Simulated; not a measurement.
# MgRh: from λ and ω_log to T_c — the program, plane waves and PAW

Space group Pm-3m (No. 221), 2 atoms in the cell of the first input below: a = 3.122 Å, b = 3.122 Å, c = 3.122 Å, α = 90.00°, β = 90.00°, γ = 90.00°.

The structure is a measured one, not always of the ambient phase, relaxed without spin–orbit coupling to zero pressure (pressure 0.0 GPa with this functional, without spin–orbit coupling). Functional: PBE.

Input:

```yaml
crystal:
  lattice:
    - [3.1215662166, 0.0, 0.0]
    - [0.0, 3.1215662166, 0.0]
    - [0.0, 0.0, 3.1215662166]
  atoms:
    - { symbol: Mg, position: [0.0, 0.0, 0.0] }
    - { symbol: Rh, position: [0.5, 0.5, 0.5] }
basis:
  ecutwfc: 420
  ecutrho_ratio: 4
kpoints:
  mp_grid: { grid: [12, 12, 12] }
hamiltonian:
  xc: pbe
scf:
  occupations: { method: methfessel_paxton, width: 0.2 }
output: {}
phonons:
  supercell: [2, 2, 2]
  qpath:
    path:
      - [[0.0, 0.0, 0.0], [0.0, 0.5, 0.0], [0.5, 0.5, 0.0], [0.0, 0.0, 0.0], [0.5, 0.5, 0.5], [0.0, 0.5, 0.0]]
      - [[0.5, 0.5, 0.5], [0.5, 0.5, 0.0]]
    npoints: 6
  electrical_resistivity: { mesh: [24, 24, 24], temperatures: [50, 100, 200, 300, 500] }
  superconductivity: { mesh: [24, 24, 24], eliashberg_equations: false }
```

```bash
dft run input.yaml --threads 8 --pin off --max-ram 15360MiB --backend cpu --events-out ev --progress --plain --runs-dir out
```

Time: 73 s on 8 threads of Arm Neoverse V1 (shared host), peak memory 2.6 GiB.

On the finest mesh λ = 0.1813, ω_log = 14.069 meV, N(E_F) = 0.498 states per eV, spin and cell. λ by mesh: 24×24×24 0.181, 12×12×12 0.177, 6×6×6 0.203.

Problem. What T_c does McMillan's formula in the Allen–Dynes form give for μ* = 0.10?

Solution. T_c = (ω_log/1.2) exp[−1.04(1+λ)/(λ − μ*(1+0.62λ))] = (163.26 K/1.2) × exp(−1.2286/0.0701) = a value under 10^-5 K, that is no superconductivity at this level.

Caveats: small supercell, couplings not converged in it.

MgRh comes out as a very weakly coupled metal. With λ = 0.1813, the phonon attraction only slightly exceeds the Coulomb repulsion represented by μ* = 0.10, and this small difference sits in the denominator of the exponent. That is what suppresses T_c; the phonon scale, ω_log = 14.069 meV, enters only as a linear prefactor and is not unusually low. The weak coupling probably reflects the modest density of states at the Fermi level: electrons from Mg help fill the Rh 4d band, which would leave the Fermi level above the main d peaks. Elemental rhodium, itself a superconductor only at extremely low temperature, shows that a 4d metal late in the series need not couple strongly.

The result supports the absence of superconductivity at ordinary cryogenic temperatures, but not a strictly normal ground state, since the net interaction in the formula remains attractive. So close to cancellation, a small change in λ or μ* shifts T_c by orders of magnitude, so its value has no quantitative meaning.
